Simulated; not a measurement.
**SrZn$_{2}$ at several levels of theory**

One geometry, relaxed with PBE, and single points on it; plane waves with PAW potentials, scalar-relativistic unless the row names spin-orbit coupling. No spin polarisation. Meshes are on the primitive cell of 6 atoms. Gaps are the least over mesh and band path; pressure is positive in compression. Smearing is Gaussian, 0.10 eV.

```cif
data_structure
_symmetry_space_group_name_H-M 'P 1'
_symmetry_Int_Tables_number 1
_cell_length_a 6.0046
_cell_length_b 6.0046
_cell_length_c 6.0046
_cell_angle_alpha 133.105
_cell_angle_beta 99.302
_cell_angle_gamma 98.918
_cell_volume 145.01
loop_
_atom_site_label
_atom_site_type_symbol
_atom_site_fract_x
_atom_site_fract_y
_atom_site_fract_z
_atom_site_occupancy
Sr1 Sr 0.30100 0.05100 0.25000 1
Sr2 Sr 0.69900 0.94900 0.75000 1
Zn1 Zn 0.26960 0.33575 0.93386 1
Zn2 Zn 0.90189 0.33575 0.56614 1
Zn3 Zn 0.73040 0.66425 0.06614 1
Zn4 Zn 0.09811 0.66425 0.43386 1
```

```tsv
level	cutoff (eV)	k mesh	gap (eV)	pressure (GPa)	rough cost with bands (core-min)
PBE	420	10×10×10	0	0.0	6
```

Problem. What do r2SCAN, LDA give on the same cell?

Solution.
```csv
level,cutoff (eV),k mesh,gap (eV),pressure (GPa),rough cost with bands (core-min)
r2SCAN,500,10×10×10,0,-1.2,11
LDA,420,10×10×10,0,-4.5,5
```

Hardware for the timed runs behind this: one thread of Arm Neoverse V1. The hosts were shared with other jobs. The program was a development build.
